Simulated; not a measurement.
Input of a run:

File input.yaml:

```yaml
crystal:
  lattice:
    - [2.937789, 0.0, 0.0]
    - [0.0, 2.937789, 0.0]
    - [0.0, 0.0, 2.937789]
  atoms:
    - { symbol: Os, position: [0.0, 0.0, 0.0] }
    - { symbol: Si, position: [0.5, 0.5, 0.5] }
hamiltonian:
  xc: pbe
  pseudopotentials: { kind: paw }
kpoints:
  mp_grid: { grid: [9, 9, 9] }
  band_path:
    path:
      - [[0.0, 0.0, 0.0], [0.0, 0.5, 0.0], [0.5, 0.5, 0.0], [0.0, 0.0, 0.0], [0.5, 0.5, 0.5], [0.0, 0.5, 0.0]]
      - [[0.5, 0.5, 0.0], [0.5, 0.5, 0.5]]
    npoints: 14
scf:
  occupations: { method: fermi_dirac, width: 0.05 }
  n_extra_bands: 6
output:
  forces: true
  stress: true
  eigenvalues: true
  fatbands: true
```

Potentials or basis: built-in PAW.

Run with:

```bash
$ dft run input.yaml --threads 2 --pin off --max-ram 5632MiB --backend cpu --events-out ev --progress --plain --runs-dir out
```

(1) Estimate the pressure.

(2) Predict the band gap on the k mesh.

Results:

(1) 6.4 GPa.

(2) none (metal or under the smearing width).

Caveat: spin-orbit coupling is left out, which moves the levels of the heavy elements.

The PBE band structure behind this (2 atoms in its input) needed 0.97 s (wall time) on 2 threads of Arm Neoverse V2, with a peak memory of 0.27 GiB. The host was shared, so the time is rough. The program was a development build.
